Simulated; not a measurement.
# SnS: relaxation of cell and atoms with PBEsol+D3(BJ)

Crystal: SnS.

```
CELL_PARAMETERS angstrom
2.07400 -5.74000 0.00000
2.07400 5.74000 0.00000
0.00000 0.00000 4.17700
ATOMIC_POSITIONS crystal
Sn 0.12000 0.88000 0.75000
Sn 0.88000 0.12000 0.25000
S 0.34900 0.65100 0.75000
S 0.65100 0.34900 0.25000
```

Measurements of this composition are mostly on another form, of space group No. 62.

```
Program             : unnamed code
Task                : relaxation of cell and atoms
Functional          : PBEsol
Dispersion          : D3(BJ)
Potentials or basis : built-in PAW
Cutoff              : 420 eV (not typed: the program's choice for these potentials)
k mesh              : 7 × 7 × 7
Occupations         : fermi-dirac, width 0.05 eV
Spin                : no spin polarisation
```

* Relaxed volume: 21.92 Å³/atom
* Relaxed cell: a = 5.869 Å, b = 5.869 Å, c = 3.980 Å, α = 90.00°, β = 90.00°, γ = 140.24°
* Space group after relaxing (to 0.05 Å): Cmcm (No. 63)
* Energy gained by relaxing: 63.6 meV/atom
* Ionic steps: 7
* Pressure after relaxing: 0.0 GPa
* Largest force after relaxing: 0.003 eV/Å

Forces on the atoms (eV/Å):
```
Sn   0.000 -0.002  0.000
Sn   0.000  0.002  0.000
S    0.000  0.003  0.000
S    0.000 -0.003  0.000
```

Step by step:
```tsv
step	energy change (eV)	largest force (eV/Å)	volume (Å³)
1	0.0000	0.4840	99.45
2	-0.2341	0.3767	87.36
3	-0.2542	0.0404	88.56
4	-0.2560	0.0298	87.68
5	-0.2562	0.0120	87.68
6	-0.2562	0.0037	87.67
7	-0.2542	0.0031	87.67
```

Final structure:
```cif
data_structure
_symmetry_space_group_name_H-M 'P 1'
_symmetry_Int_Tables_number 1
_cell_length_a 5.8688
_cell_length_b 5.8688
_cell_length_c 3.9796
_cell_angle_alpha 90.000
_cell_angle_beta 90.000
_cell_angle_gamma 140.240
_cell_volume 87.67
loop_
_atom_site_label
_atom_site_type_symbol
_atom_site_fract_x
_atom_site_fract_y
_atom_site_fract_z
_atom_site_occupancy
Sn1 Sn 0.12073 0.87927 0.75000 1
Sn2 Sn 0.87927 0.12073 0.25000 1
S1 S 0.35500 0.64500 0.75000 1
S2 S 0.64500 0.35500 0.25000 1
```

Run time: 33 s on 2 threads of Arm Neoverse V1, on a shared host, peak memory 0.45 GiB.

Caveat: the plane-wave basis is chosen anew once the cell has moved, so the energies of steps on either side of that aren't comparable; the volume moved by -12 % from the deposited cell, more than functionals usually miss; the PAW data sets come from PBE, with cores solved anew for the run's functional, which leaves a small shift of forces and pressure.
